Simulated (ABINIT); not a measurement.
# SiO2 (P4_2/mnm) in ABINIT: G0W0 quasiparticle levels with LDA

Aim: the G0W0 quasiparticle levels of SiO2 with LDA.

Program: ABINIT 10.8.3 (patched build). These are calculated values, not measurements. Logs are shortened: lines on timing, memory, paths and dates and some standing lists are left out, and cuts for length are marked. The log counts tension as positive stress, the text compression.

## 1. The crystal as given

It takes space group P4_2/mnm (No. 136, tetragonal). Conventional cell: a = 4.233 Å, b = 4.233 Å, c = 2.693 Å, α = 90.00°, β = 90.00°, γ = 90.00°. Si (site symmetry mmm) has 6 O at 1.78 to 1.84 Å as nearest neighbours. O (site symmetry m2m) has 3 Si at 1.78 to 1.84 Å as nearest neighbours.

The cell comes from a database or a generator and needn't be the stable form of this composition.

## 2. G0W0 quasiparticle levels, LDA

run.abi

```
# Datasets
ndtset 4

# Pseudopotentials
pp_dirpath "./"
pseudos "Si.upf, O.upf"

# Structure
acell 4.233169 4.233169 2.693495 Angstrom
rprim
     1.0000000000     0.0000000000     0.0000000000
     0.0000000000     1.0000000000     0.0000000000
     0.0000000000     0.0000000000     1.0000000000
ntypat 2
znucl 14 8
natom 6
typat 1 1 2 2 2 2
xred
            0.0            0.0            0.0
            1/2            1/2            1/2
   0.8068390000   0.1931610000            1/2
   0.3068390000   0.3068390000            0.0
   0.1931610000   0.8068390000            1/2
   0.6931610000   0.6931610000            0.0

# Plane-wave basis
ecut 952.398519 eV

# k points
kptopt 1
ngkpt 4 4 6
nshiftk 1
shiftk 0.0 0.0 0.0
istwfk *1

# Exchange and correlation
ixc 7

# Bands and occupations
occopt 1

# SCF cycle
nstep 80
diemac 6.0

# Output
iomode 3
prteig 0
prtebands 0

# Dataset 1: ground state
nband1 16
tolvrs1 1.0e-12
prtden1 1
prtwf1 0

# Dataset 2: empty bands at fixed density
iscf2 -2
getden2 1
nband2 198
nbdbuf2 18
tolwfr2 1.0e-12
nstep2 120
prtden2 0

# Dataset 3: screening
optdriver3 3
getwfk3 2
nband3 180
ecuteps3 8.0
ecutwfn3 21.0
inclvkb3 2
ppmodel3 4
nfreqim3 0

# Dataset 4: self-energy
optdriver4 4
getwfk4 2
nband4 180
ecuteps4 8.0
ecutsigx4 35.0
ecutwfn4 35.0
symsigma4 1
getscr4 3
getden4 1
ppmodel4 4
gw_qprange4 0
```

Potentials or basis: PseudoDojo NC SR LDA v0.4.1 standard.

The run is started by

```sh
$ mpirun --bind-to none -np 4 abinit run.abi > log 2>&1
```

run.abo:

```text
.Version 10.8.3 of ABINIT
 DATASET    1 : space group P4_2/m n m (#136); Bravais tP (primitive tetrag.)
================================================================================
 Values of the parameters that define the memory need for DATASET  1.
     intxc =       0    ionmov =       0      iscf =       7    lmnmax =       6
     lnmax =       6     mgfft =      45  mpssoang =       3    mqgrid =    3001
     natom =       6  nloc_mem =       1    nspden =       1   nspinor =       1
    nsppol =       1      nsym =      16    n1xccc =    2501    ntypat =       2
    occopt =       1   xclevel =       1
       mpw =        3240          nfft =       60750          nkpt =          24
================================================================================
================================================================================
[... 25 lines left out ...]
 DATASET    4 : space group P4_2/m n m (#136); Bravais tP (primitive tetrag.)
================================================================================
 Values of the parameters that define the memory need for DATASET  4.
     intxc =       0    ionmov =       0      iscf =       7    lmnmax =       6
     lnmax =       6     mgfft =      45  mpssoang =       3    mqgrid =    3001
     natom =       6  nloc_mem =       1    nspden =       1   nspinor =       1
    nsppol =       1      nsym =      16    n1xccc =    2501    ntypat =       2
    occopt =       1   xclevel =       1
       mpw =        3240          nfft =       60750          nkpt =          24
================================================================================
================================================================================

--------------------------------------------------------------------------------
------------- Echo of variables that govern the present computation ------------
--------------------------------------------------------------------------------
 -outvars: echo values of preprocessed input variables --------
            acell      7.9995300547E+00  7.9995300547E+00  5.0899678715E+00 Bohr
              amu      2.80855000E+01  1.59994000E+01
           diemac      6.00000000E+00
             ecut1     3.50000000E+01 Hartree
             ecut2     3.50000000E+01 Hartree
             ecut3     2.10000000E+01 Hartree
             ecut4     3.50000000E+01 Hartree
          ecuteps1     0.00000000E+00 Hartree
          ecuteps2     0.00000000E+00 Hartree
          ecuteps3     8.00000000E+00 Hartree
          ecuteps4     8.00000000E+00 Hartree
         ecutsigx1     0.00000000E+00 Hartree
         ecutsigx2     0.00000000E+00 Hartree
         ecutsigx3     0.00000000E+00 Hartree
         ecutsigx4     3.50000000E+01 Hartree
          ecutwfn1     0.00000000E+00 Hartree
          ecutwfn2     0.00000000E+00 Hartree
          ecutwfn3     2.10000000E+01 Hartree
          ecutwfn4     3.50000000E+01 Hartree
           getden1          0
           getden2          1
           getden3          0
           getden4          1
           getscr1          0
           getscr2          0
           getscr3          0
           getscr4          3
           getwfk1          0
           getwfk2          0
           getwfk3          2
           getwfk4          2
             iscf1          7
             iscf2         -2
             iscf3          7
             iscf4          7
              ixc           7
           jdtset        1    2    3    4
         kptrlatt        4    0    0      0    4    0      0    0    6
          kptrlen      3.05398072E+01
            natom           6
            nband1         16
            nband2        198
            nband3        180
            nband4        180
           nbdbuf1          0
           nbdbuf2         18
           nbdbuf3          0
           nbdbuf4          0
           ndtset           4
          nfreqim1         -1
          nfreqim2         -1
          nfreqim3          0
          nfreqim4         -1
            ngfft1         45      45      30
            ngfft2         45      45      30
            ngfft3         36      36      24
            ngfft4         45      45      30
             nkpt          24
           npweps1          0
           npweps2          0
           npweps3        335
           npweps4        335
          npwsigx1          0
          npwsigx2          0
          npwsigx3          0
          npwsigx4       3217
[... 663 lines left out ...]

 Real(R)+Recip(G) space primitive vectors, cartesian coordinates (Bohr,Bohr^-1):
 R(1)=  7.9995301  0.0000000  0.0000000  G(1)=  0.1250073  0.0000000  0.0000000
 R(2)=  0.0000000  7.9995301  0.0000000  G(2)=  0.0000000  0.1250073  0.0000000
 R(3)=  0.0000000  0.0000000  5.0899679  G(3)=  0.0000000  0.0000000  0.1964649
 Unit cell volume ucvol=  3.2571967E+02 bohr^3
 Angles (23,13,12)=  9.00000000E+01  9.00000000E+01  9.00000000E+01 degrees
[... 7 lines left out ...]
- pspini: atom type   2  psp file is ./O.upf
   8.00000   6.00000  201201                  znucl, zion, pspdat
12 -1012 2 -1 926                             pspcod,pspxc,lmax,lloc,mmax
     nproj     2     2     1

--------------------------------------------------------------------------------

 ==== K-mesh for the wavefunctions ====
 Number of points in the irreducible wedge :    24
 Reduced coordinates and weights :

     1)     0.00000000E+00  0.00000000E+00  0.00000000E+00       0.01042
     2)     2.50000000E-01  0.00000000E+00  0.00000000E+00       0.04167
     3)     5.00000000E-01  0.00000000E+00  0.00000000E+00       0.02083
     4)     2.50000000E-01  2.50000000E-01  0.00000000E+00       0.04167
   [... 20 further points ...]

 Together with 16 symmetry operations and time-reversal symmetry
 yields    96 points in the full Brillouin Zone.

 ==== Q-mesh for screening function ====
 Number of points in the irreducible wedge :    24
 Reduced coordinates and weights :

     1)     0.00000000E+00  0.00000000E+00  0.00000000E+00       0.01042
     2)     2.50000000E-01  0.00000000E+00  0.00000000E+00       0.04167
     3)     5.00000000E-01  0.00000000E+00  0.00000000E+00       0.02083
     4)     2.50000000E-01  2.50000000E-01  0.00000000E+00       0.04167
   [... 20 further points ...]

 Together with 16 symmetry operations and time-reversal symmetry
 yields    96 points in the full Brillouin Zone.

 vcoul_init : cutoff-mode = AUXILIARY_FUNCTION
 q-points for optical limit:   1
     1)      0.000010    0.000020    0.000030
 setmesh: FFT mesh size selected  =    48x   48x   30
          total number of points  =        69120

 Number of electrons calculated from density =   32.0000; Expected =   32.0000
 average of density, n =  0.098244
 r_s =    1.3444
 omega_plasma =   30.2349 [eV]

 === KS Band Gaps ===
  >>>> For spin  1
   Minimum direct gap =   5.0543 [eV], located at k-point      :   0.0000  0.0000  0.0000
   Fundamental gap    =   5.0543 [eV], Top of valence bands at :   0.0000  0.0000  0.0000
                                       Bottom of conduction at :   0.0000  0.0000  0.0000
 SIGMA fundamental parameters:
 PLASMON POLE MODEL  4
 number of plane-waves for SigmaX                 3217
 number of plane-waves for SigmaC and W            335
 number of plane-waves for wavefunctions          3217
 number of bands                                   180
 number of independent spin polarizations            1
 number of spinorial components                      1
 number of k-points in IBZ                          24
 number of q-points in IBZ                          24
 number of symmetry operations                      16
 number of k-points in BZ                           96
 number of q-points in BZ                           96
 number of frequencies for dSigma/dE                 9
 frequency step for dSigma/dE [eV]                0.25
 number of omega for Sigma on real axis              0
 max omega for Sigma on real axis  [eV]           0.00
 zcut for avoiding poles [eV]                     0.10

 EPSILON^-1 parameters (SCR file):
 dimension of the eps^-1 matrix on file            335
 dimension of the eps^-1 matrix used               335
 number of plane-waves for wavefunctions          1527
 number of bands                                   180
 number of q-points in IBZ                          24
 number of frequencies                               2
 number of real frequencies                          1
 number of imag frequencies                          1

 matrix elements of self-energy operator (all in [eV])

 Perturbative Calculation

--- !SelfEnergy_ee
iteration_state: {dtset: 4, }
kpoint     : [   0.000,    0.000,    0.000, ]
spin       : 1
KS_gap     :    5.054
QP_gap     :    7.610
Delta_QP_KS:    2.556
data: !SigmaeeData |
     Band     E0 <VxcDFT>   SigX SigC(E0)      Z dSigC/dE  Sig(E)    E-E0       E
       16   6.480 -20.937 -27.028   4.275   0.825  -0.213 -22.434  -1.497   4.982
       17  11.534 -15.814 -10.342  -4.232   0.854  -0.171 -14.755   1.059  12.592
...

== END DATASET(S) ==============================================================
================================================================================

 -outvars: echo values of variables after computation  --------
            acell      7.9995300547E+00  7.9995300547E+00  5.0899678715E+00 Bohr
           etotal1    -7.4866796744E+01
           etotal3     0.0000000000E+00
           etotal4     0.0000000000E+00
            fcart1    -7.2280144832E-20 -0.0000000000E+00 -0.0000000000E+00
                      -7.2280144832E-20 -0.0000000000E+00 -0.0000000000E+00
                       2.6185924696E-03 -2.6185924696E-03 -0.0000000000E+00
                       2.6185924696E-03  2.6185924696E-03 -0.0000000000E+00
                      -2.6185924696E-03  2.6185924696E-03 -0.0000000000E+00
                      -2.6185924696E-03 -2.6185924696E-03 -0.0000000000E+00
            fcart3     0.0000000000E+00  0.0000000000E+00  0.0000000000E+00
                       0.0000000000E+00  0.0000000000E+00  0.0000000000E+00
                       0.0000000000E+00  0.0000000000E+00  0.0000000000E+00
                       0.0000000000E+00  0.0000000000E+00  0.0000000000E+00
                       0.0000000000E+00  0.0000000000E+00  0.0000000000E+00
                       0.0000000000E+00  0.0000000000E+00  0.0000000000E+00
            fcart4     0.0000000000E+00  0.0000000000E+00  0.0000000000E+00
                       0.0000000000E+00  0.0000000000E+00  0.0000000000E+00
                       0.0000000000E+00  0.0000000000E+00  0.0000000000E+00
                       0.0000000000E+00  0.0000000000E+00  0.0000000000E+00
                       0.0000000000E+00  0.0000000000E+00  0.0000000000E+00
                       0.0000000000E+00  0.0000000000E+00  0.0000000000E+00
           strten1     6.0051521927E-04  6.0051521927E-04  6.5033696446E-04
                       0.0000000000E+00  0.0000000000E+00  0.0000000000E+00
           strten3     0.0000000000E+00  0.0000000000E+00  0.0000000000E+00
                       0.0000000000E+00  0.0000000000E+00  0.0000000000E+00
           strten4     0.0000000000E+00  0.0000000000E+00  0.0000000000E+00
                       0.0000000000E+00  0.0000000000E+00  0.0000000000E+00
           xangst      0.0000000000E+00  0.0000000000E+00  0.0000000000E+00
                       2.1165845000E+00  2.1165845000E+00  1.3467475000E+00
                       3.4154858428E+00  8.1768315721E-01  1.3467475000E+00
                       1.2989013428E+00  1.2989013428E+00  0.0000000000E+00
                       8.1768315721E-01  3.4154858428E+00  1.3467475000E+00
                       2.9342676572E+00  2.9342676572E+00  0.0000000000E+00
             xred      0.0000000000E+00  0.0000000000E+00  0.0000000000E+00
                       5.0000000000E-01  5.0000000000E-01  5.0000000000E-01
                       8.0683900000E-01  1.9316100000E-01  5.0000000000E-01
                       3.0683900000E-01  3.0683900000E-01  0.0000000000E+00
                       1.9316100000E-01  8.0683900000E-01  5.0000000000E-01
                       6.9316100000E-01  6.9316100000E-01  0.0000000000E+00
 Calculation completed.
```

Run time: 6.6 min. Hardware: 4 MPI ranks of Intel Xeon 6975P-C (Granite Rapids), shared host; peak memory 2.6 GiB.

Results:

| Property | Result |
| --- | --- |
| Band gap on the k mesh, mean-field level | 5.05 eV, direct |
| Quasiparticle gap | 7.61 eV |
| Least direct quasiparticle gap | 7.61 eV |
| RPA dielectric constant | 3.44 |
| RPA dielectric constant without local fields | 3.72 |

Quasiparticle levels (energies in eV):
| k | band | e ks | vxc | sigma x | sigma c | z | e qp |
| --- | --- | --- | --- | --- | --- | --- | --- |
| [0.0, 0.0, 0.0] | 16 | 6.48 | -20.937 | -27.028 | 4.275 | 0.825 | 4.982 |
| [0.0, 0.0, 0.0] | 17 | 11.534 | -15.814 | -10.342 | -4.232 | 0.854 | 12.592 |

Caveat: bands and screening cutoff are small, so the values aren't converged; this plasmon-pole model wasn't checked here; the sums over empty bands aren't extrapolated, so the gap can lie some tenths of an eV under the converged one, most of all in nitrides and oxides. A k mesh can miss the band edges.
